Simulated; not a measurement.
## Ba3SrTa2O9: reading a single point

```xyz
15
Lattice="2.9736 5.1504 0.0000 -2.9736 5.1504 0.0000 0.0000 0.0000 7.4664" Properties=species:S:1:pos:R:3 pbc="T T T"
Ta   -0.0003    3.4338    1.2447
Ta    0.0003    6.8670    6.2218
O    -1.4865    4.2918    2.4886
O     0.0000    1.7171    2.4886
O     1.4865    4.2918    2.4886
O     1.4865    6.0090    4.9779
O    -1.4865    6.0090    4.9779
O     0.0000    8.5836    4.9779
Sr    0.0000    0.0000    3.7332
Ba    0.0000    0.0000    0.0000
O     0.0000    5.1504    0.0000
O    -1.4868    2.5752    0.0000
O     1.4868    2.5752    0.0000
Ba   -0.0003    3.4338    4.9779
Ba    0.0003    6.8670    2.4886
```

Level: PBE, no spin polarisation; 420 eV; 5×5×4 Γ-centred mesh; fermi-dirac occupations (width 0.1 eV); the program, fixed geometry.

Task: What is the formation energy?

Result: -2.65 eV an atom against the elements' usual phases (free molecules for gases, crystals otherwise, with no correction for O₂ or N₂), so it is bound against them; other compounds may still compete. Relaxing would lower it.

Task: Which atom feels the largest force, and which way?

Result: The largest is on O6 (and as large on other atoms): 7.14 eV/Å, components (-4.78, 2.76, 4.52). It makes 3° with the line to a nearest neighbour, Ta2 at 2.12 Å, pointing towards it.

Task: Is the cell too large or too small?

Result: The pressure is 0.5 GPa (compression positive), so with the atoms held at these fractions the cell is close to zero pressure; the forces are large, so a full relaxation may end otherwise. The principal stresses -2.1, 1.8, 1.8 GPa differ, so its shape would change too.

Task: What is the character of the valence top and the conduction bottom?

Result: Within 0.7 eV of the edges, the states project mainly on O p (90 %) below the gap and on Ta d (74 %) and O p (19 %) above it.

Task: Metal or insulator? Give the gap.

Result: The gap on the k mesh is 2.18 eV; the mesh may miss the band edges, so the true gap of this level can be smaller.

Task: What do density and ELF say about some of the short contacts?

Result: Ta–O at 2.12 Å: least valence density 0.69 e/Å³ and ELF 0.30 there. O–Sr at 2.12 Å: least valence density 0.57 e/Å³ and ELF 0.16 there. Ba–O at 2.97 Å: least valence density 0.13 e/Å³ and ELF 0.07 there, a closed-shell (ionic or weak) contact. Both are smooth PAW fields, read partly inside the augmentation spheres.

Origin: a database entry at a rescaled volume. Caveats: an odd or shifted mesh can miss the band edges, so this level's true gap may be smaller; forces this large suggest misplaced atoms in the database entry; atoms or cell far from equilibrium.

Time and hardware: the run behind this (15 atoms in its input) needed 12 s on one thread (processor not recorded). The program was a development build.
